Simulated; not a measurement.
The system is SiO2.

```
Si O
1.0
    -2.47729    2.47729    3.65567
     2.47729   -2.47729    3.65567
     2.47729    2.47729   -3.65567
Si O
2 4
Direct
  0.75000 0.25000 0.50000
  0.00000 0.00000 0.00000
  0.87500 0.02821 0.65321
  0.77821 0.12500 0.15321
  0.97179 0.62500 0.84679
  0.37500 0.22179 0.34679
```

The cell comes from a database or a generator and needn't be the stable form of this composition.

* Program: an electronic-structure code
* Task: relaxation of cell and atoms
* Functional: RPBE
* Dispersion: D3(BJ)
* Potentials or basis: built-in PAW
* Cutoff: 420 eV (not typed: the program's choice for these potentials)
* k mesh: 8 × 8 × 8
* Occupations: fermi-dirac, width 0.05 eV
* Spin: no spin polarisation

At the start: volume 14.96 Å³/atom.

Task: Where does the relaxation end?

Result: It ends after 13 steps and the volume is 13.45 Å³/atom (-10.1 %); space group I-42d (No. 122, to 0.05 Å).

The path:
```csv
step,energy change (eV),largest force (eV/Å),volume (Å³)
1,0.0000,0.4038,89.74
2,-0.0155,0.3246,89.95
3,-0.0607,0.0376,89.20
4,-0.0905,0.0830,87.14
5,-0.1291,0.1192,83.00
6,-0.1371,0.0099,81.81
7,-0.1371,0.0001,81.82
8,-0.1245,0.0003,81.82
9,-0.1293,0.0064,80.58
10,-0.1287,0.0007,80.83
11,-0.1258,0.0007,80.83
12,-0.1263,0.0003,80.67
13,-0.1258,0.0003,80.67
```

Final structure:
```
CELL_PARAMETERS angstrom
-2.35372 2.35372 3.64056
2.35372 -2.35372 3.64056
2.35372 2.35372 -3.64056
ATOMIC_POSITIONS crystal
Si 0.75000 0.25000 0.50000
Si 0.00000 0.00000 0.00000
O 0.87500 0.98354 0.60854
O 0.73354 0.12500 0.10854
O 0.01646 0.62500 0.89146
O 0.37500 0.26646 0.39146
```

Caveat: the plane-wave basis is chosen anew once the cell has moved, so the energies of steps on either side of that aren't comparable; the pressure holds a Pulay correction of +0.5 GPa for the finite cutoff; the PAW data sets come from PBE, with cores solved anew for the run's functional, which leaves a small shift of forces and pressure.

Timing: the RPBE+D3(BJ) cell relaxation behind this (6 atoms in its input) took 81 s (wall time) on 2 threads of Arm Neoverse V1, with a peak memory of 0.35 GiB. The command was `dft run input.yaml --threads 2 --pin off --max-ram 5632MiB --backend cpu --events-out ev --progress --plain --runs-dir out`. The host was shared, and the program was a development build.
